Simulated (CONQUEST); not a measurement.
**CdS (Hawleyite) under changes of volume**

One of the cells (24.808 Å³/atom); the others are scaled copies at fixed shape and fractional positions:

```
CELL_PARAMETERS angstrom
4.12455 0.00000 0.00000
0.00000 4.12455 0.00000
0.00000 0.00000 5.83300
ATOMIC_POSITIONS crystal
Cd 0.00000 0.00000 0.00000
Cd 0.50000 0.50000 0.50000
S 0.00000 0.50000 0.25000
S 0.50000 0.00000 0.75000
```

- Program: CONQUEST 1.3
- Functional: LDA-GTH
- Potentials or basis: PseudoDojo NC LDA, SZP, grid of 32 × 32 × 48 points
- k mesh: 6 × 6 × 4
- Occupations: methfessel-paxton of order 1, width 0.1 eV
- Spin: no spin polarisation

```tsv
volume (Å³/atom)	energy over the lowest point (meV/atom)	pressure (GPa)	gap on the mesh (eV)
23.319	24.95	5.3	1.45
23.815	11.28	3.5	1.37
24.312	3.09	1.7	1.29
24.808	0.00	0.3	1.22
25.304	0.98	-0.9	1.15
25.800	?	?	?
26.296	13.57	-3.1	1.01
```

Q: What does the run at 25.800 Å³/atom give?

A: Energy over the lowest point 5.62 meV/atom; pressure -2.1 GPa; gap on the mesh 1.08 eV.

Worked out: A Birch-Murnaghan fit of order 3 (a polynomial in V^(-2/3)) to the other rows has its minimum at 24.92 Å³/atom with B0 = V·E''(V) = 66 GPa and B' = 6.2. It gives 5.70 meV/atom at 25.800 Å³/atom, against the run's 5.62, and -dE/dV = -2.1 GPa, against -2.1. A straight line through the other rows of the gap, of slope -3.65 eV per unit of ln V, gives 1.08 eV, against the run's 1.08.

Caveats: the atomic basis is small; the basis of atomic orbitals isn't converged, which shifts pressures, moduli and gaps; the run breaks the cell's symmetry a little (some runs).

A mesh can miss the band edges. Spin-orbit coupling on Cd is left out.

Timing: 7 timed runs behind this (LDA-GTH equation of state) took 8.9 to 9.9 s of wall time each (median 9 s), on one thread of AMD EPYC 9R45 (Zen 5). Launch command: `Conquest`. The hosts were shared with other jobs, which can slow a run.
